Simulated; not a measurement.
The system is TaRu.

```
Ta Ru
1.0
     3.05300    0.00000    0.00000
     0.00000    3.05300    0.00000
     0.00000    0.00000    3.38900
Ta Ru
1 1
Direct
  0.50000 0.50000 0.50000
  0.00000 0.00000 0.00000
```

| Item | Value |
| --- | --- |
| Program | unnamed code |
| Task | relaxation of cell and atoms |
| Functional | PBE |
| Dispersion | D3(BJ) |
| Potentials or basis | all-electron LAPW, scalar-relativistic |
| Basis error allowed | 0.001 eV/atom |
| k mesh | 9 × 9 × 8 |
| Occupations | fermi-dirac, width 0.05 eV |
| Spin | no spin polarisation |

At the start: volume 15.79 Å³/atom.

**Question.** How do energy, volume and symmetry change on relaxing?

**Answer.** Over 4 steps the energy falls by 2.3 meV/atom and the volume is 15.59 Å³/atom (-1.3 %); space group P4/mmm (No. 123, to 0.05 Å).

Step by step:
```tsv
step	energy change (eV)	largest force (eV/Å)	volume (Å³)
1	0.0000	0.0000	31.59
2	-0.0046	0.0000	31.20
3	-0.0047	0.0000	31.18
4	-0.0047	0.0000	31.18
```

Final structure:
```xyz
2
Lattice="3.0343 0.0000 0.0000 0.0000 3.0343 0.0000 0.0000 0.0000 3.3864" Properties=species:S:1:pos:R:3 pbc="T T T"
Ta    1.5171    1.5171    1.6932
Ru    0.0000    0.0000    0.0000
```

Run time: the PBE+D3(BJ) cell relaxation behind this (2 atoms in its input) took 1.9 min of wall time on one thread of Arm Neoverse V2, with a peak memory of 0.5 GiB. Launch command: `dft run input.yaml --threads 1 --pin off --max-ram 3072MiB --backend cpu --events-out ev --progress --plain --runs-dir out`. The host was shared with other jobs. The program was a development build.
